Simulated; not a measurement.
Cell and atoms are relaxed with the symmetry kept. Start:

```
CELL_PARAMETERS angstrom
4.12590 0.00000 0.00000
0.00000 4.12590 0.00000
0.00000 0.00000 6.95790
ATOMIC_POSITIONS crystal
Sr 0.50000 0.00000 0.20150
Sr 0.00000 0.50000 0.79850
Cl 0.50000 0.00000 0.64290
Cl 0.00000 0.50000 0.35710
F 0.00000 0.00000 0.00000
F 0.50000 0.50000 0.00000
```

All numbers below come from an electronic-structure code, DFT PBE, scalar-relativistic, plane waves, PAW.

Cutoff 420 eV; k points 6×6×4 on the computed 6-atom cell (Γ-centred); Gaussian smearing, width 0.02 eV; no spin polarisation.

What does it relax to?

The volume rises by 0.67 Å³/atom to 20.41 Å³/atom, and the energy falls by 3.5 meV/atom. Final structure:
```
CELL_PARAMETERS angstrom
4.16648 0.00000 0.00000
0.00000 4.16648 0.00000
0.00000 0.00000 7.05354
ATOMIC_POSITIONS crystal
Sr 0.50000 0.00000 0.20016
Sr 0.00000 0.50000 0.79984
Cl 0.50000 0.00000 0.64380
Cl 0.00000 0.50000 0.35620
F 0.00000 0.00000 0.00000
F 0.50000 0.50000 0.00000
```

Cost: a run of the PBE cell relaxation behind this (6 atoms in its input) took 27 s of wall time on one thread of Intel Xeon 6975P-C (Granite Rapids). The host was shared, so the time is rough. The program was a development build.
